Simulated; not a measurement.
How much does the functional matter for the cell of KH2N?

The starting cell is an entry of the Crystallography Open Database (1965):

```xyz
8
Lattice="4.5860 0.0000 0.0000 0.0000 3.9040 0.0000 -0.6289 0.0000 6.1911" Properties=species:S:1:pos:R:3 pbc="T T T"
K     0.8601    0.9760    1.8264
K     3.0970    2.9280    4.3648
H     0.7765    0.1562    5.4482
H     3.1806    2.1082    0.7429
H     3.1806    3.7478    0.7429
H     0.7765    1.7958    5.4482
N     0.8361    0.9760    4.8167
N     3.1210    2.9280    1.3744
```

Atoms and cell were relaxed at zero pressure with plane-wave PAW DFT (one set of PAW datasets, made under PBE, for all functionals; 420 eV; 4×6×4 Γ-centred mesh, fermi-dirac occupations of width 0.020 eV; no spin polarisation, no spin-orbit coupling, no dispersion correction), keeping the symmetry (P2_1/m, No. 11).

Problem. What cells and energies do LDA, PBEsol, PBE give?

Solution. The relaxed conventional cells:

| functional | a (Å) | b (Å) | c (Å) | β (°) | volume (Å³/atom) | formation energy (eV/atom) |
| --- | --- | --- | --- | --- | --- | --- |
| LDA | 4.405 | 3.600 | 5.971 | 97.03 | 11.75 | -0.539 |
| PBEsol | 4.541 | 3.714 | 6.148 | 97.44 | 12.85 | -0.402 |
| PBE | 4.649 | 3.824 | 6.361 | 96.65 | 14.04 | -0.342 |
| the entry | 4.586 | 3.904 | 6.223 | 95.80 | 13.86 | – |

LDA gives the smallest volume and PBE the largest, 19.5 % more, the usual order, since LDA overbinds and PBE's gradient terms loosen the lattice. Against the entry's volume: LDA -15.2 %, PBEsol -7.2 %, PBE +1.3 %; PBE comes nearest. The formation energies span 0.20 eV an atom, lowest under LDA.

Caveats: each relaxation keeps the start's symmetry, so a distorted cell may lie lower; computed cells are at 0 K with fixed nuclei, while the entry holds thermal expansion, often some tenths of a per cent in volume and more in soft crystals; the relaxed cell lies far from the entry, by an error of the functional or of the entry; zero-point motion swells measured cells of hydrides; formation energies are at zero smearing against the elements' usual phases under the same functional, gases as free molecules, uncorrected.

Run times: 4 timed runs behind this (inputs of 8 atoms) took 26 to 49 s of wall time each, on 2 threads of Intel Xeon Platinum 8488C (Sapphire Rapids). Launch command: `dft run input.yaml --threads 2 --pin off --max-ram 5632MiB --backend cpu --events-out ev --progress --plain --runs-dir out`. The hosts were shared, and the program was a development build.
